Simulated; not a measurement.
# Moment against volume in NaGdS2 (R-3m)

```xyz
4
Lattice="2.0069 1.1587 6.6260 -2.0069 1.1587 6.6260 0.0000 -2.3174 6.6260" Properties=species:S:1:pos:R:3 pbc="T T T"
Na    0.0000    0.0000    0.0000
Gd    0.0000    0.0000    9.9390
S     0.0000    0.0000    4.8367
S     0.0000    0.0000   15.0413
```

The reference geometry is a measured structure from COD; nothing is relaxed.

Settings: LDA, 7×7×7 k mesh, Fermi–Dirac smearing of 0.03 eV. PAW means the program on its default frozen-core files; LAPW is all-electron LAPW. Site moments are integrated in spheres about the atoms, whose radii differ between the methods. Start moments of the first PAW run (μB): Gd2 7.

The cell shown is scaled evenly to other volumes, and every spin-polarised run starts from the same moments.

The search for lower states is left at its default.

Problem. Over V/V₀ from 0.7 to 1.2, do the moments collapse, and if so where?

Solution. The moments survive down to the smallest volume, V/V₀ = 0.7 at 37 GPa, where the largest is 6.75 μB.
```tsv
V/V₀	Å³/atom	M PAW (μB/cell)	M LAPW (μB/cell)	largest site moment, PAW (μB)	P PAW (GPa)	P LAPW (GPa)	F − F(unpolarised), PAW (meV/atom)
0.7	16.18	7.00	–	6.75	37.0	–	-1684
0.76	17.56	7.00	–	6.79	22.7	–	-1754
0.82	18.95	7.00	–	6.83	12.6	–	-1804
0.88	20.34	7.00	–	6.85	5.3	–	-1839
0.94	21.73	7.00	7.00	6.87	0.1	0.1	-1864
1	23.11	7.00	7.00	6.88	-3.7	-3.6	-1880
1.06	24.50	7.00	7.00	6.89	-6.4	-6.4	-1891
1.12	25.89	7.00	7.00	6.90	-8.3	-8.3	-1897
1.2	27.73	7.00	–	6.90	-10.0	–	-1899
```

Problem. Fit a third-order Birch–Murnaghan equation to the PAW pressures of the magnetic runs between 0.85 and 1.11 V₀. What are the zero-pressure volume and bulk modulus?

Solution. V = 21.76 Å³/atom (0.942 V₀), B = 69 GPa, B′ = 4.1, with a worst miss of 0.00 GPa. Cell shape and inner coordinates are held, so these aren't the relaxed crystal's values unless symmetry fixes them.

The PAW files were made with PBE; the program remakes their cores once for the run's functional and then keeps them frozen. Without U a semilocal functional puts the f levels too near the Fermi level, which can change moments and the order of magnetic states; site and cell moments are spin moments. Under strong compression frozen cores are worth checking against an all-electron run. Spin–orbit coupling is left out although heavy atoms are present. With open f shells a run can end in a state that isn't the lowest. None of this fixes the real material's magnetic order: only patterns that fit the cell were computed, without spin fluctuations and on one mesh and smearing, with a functional that can overstate moments.

Time and hardware: 22 timed runs behind this (inputs of 4 atoms) took 2.7 to 32 s of wall time each (median 6.6 s), on 2 threads of Arm Neoverse V2. Launch command: `dft run input.yaml --threads 2 --pin off --max-ram 6144MiB --backend cpu --events-out ev --progress --plain --runs-dir out`. The hosts were shared, and the program was a development build.
